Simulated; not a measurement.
All cells below were computed with PBE (plane-wave PAW, no spin polarisation, atoms fixed as given).

**Question.** Which of them gave these results: gap on the mesh 0.34 eV, pressure 0.5 GPa, largest force 0.24 eV/Å, largest positive Bader charge +1.23 e?
A.
Te2AuCl (420 eV, 9×9×4 mesh on the cell that ran, as a rule the primitive one, fermi-dirac 0.1 eV)
Space group Cmcm (No. 63). a = 4.001 Å, b = 11.812 Å, c = 8.732 Å, α = 90.00°, β = 90.00°, γ = 90.00°
```tsv
atom	site	symmetry	x	y	z
Te	8f	m..	0.0000	0.6108	0.0516
Au	4c	m2m	0.5000	0.5866	0.2500
Cl	4c	m2m	0.0000	0.8391	0.2500
```
B.
CdSO3 (420 eV, 7×7×7 mesh on the cell that ran, as a rule the primitive one, gaussian 0.1057 eV)
Space group R-3c:H (No. 167). a = 5.611 Å, b = 5.611 Å, c = 18.397 Å, α = 90.00°, β = 90.00°, γ = 120.00°
| atom | site | symmetry | x | y | z |
| --- | --- | --- | --- | --- | --- |
| Cd | 6b | -3. | 0.0000 | 0.0000 | 0.5000 |
| S | 6a | 32 | 0.3333 | 0.6667 | 0.4167 |
| O | 18e | .2 | 0.6025 | 0.6667 | 0.4167 |
C.
BaGaGeH (420 eV, 9×9×7 mesh on the cell that ran, as a rule the primitive one, fermi-dirac 0.1 eV)
```
Ba H Ge Ga
1.0
     4.37439    0.00000    0.00000
    -2.18719    3.78833    0.00000
     0.00000    0.00000    5.14833
Ba H Ge Ga
1 1 1 1
Direct
  0.00000 0.00000 0.00000
  0.66670 0.33330 0.90560
  0.33330 0.66670 0.44020
  0.66670 0.33330 0.55850
```

**Answer.** C. The others gave CdSO3: no gap, 3.0 GPa; Te2AuCl: no gap, 5.0 GPa.

Origins: CdSO3, a known structure type with other elements, at an estimated volume; Te2AuCl, a database entry at a rescaled volume; BaGaGeH, a known structure type with other elements, at an estimated volume. Caveats for one or more cells: many states at the Fermi level without spin polarisation, so a magnetic state may lie lower; the mesh misses a band edge that the path finds.

Run times: 3 timed runs behind this (inputs of 4 to 10 atoms) needed 55 s to 2.3 min of wall time each, on one thread (processor not recorded). The program was a development build.
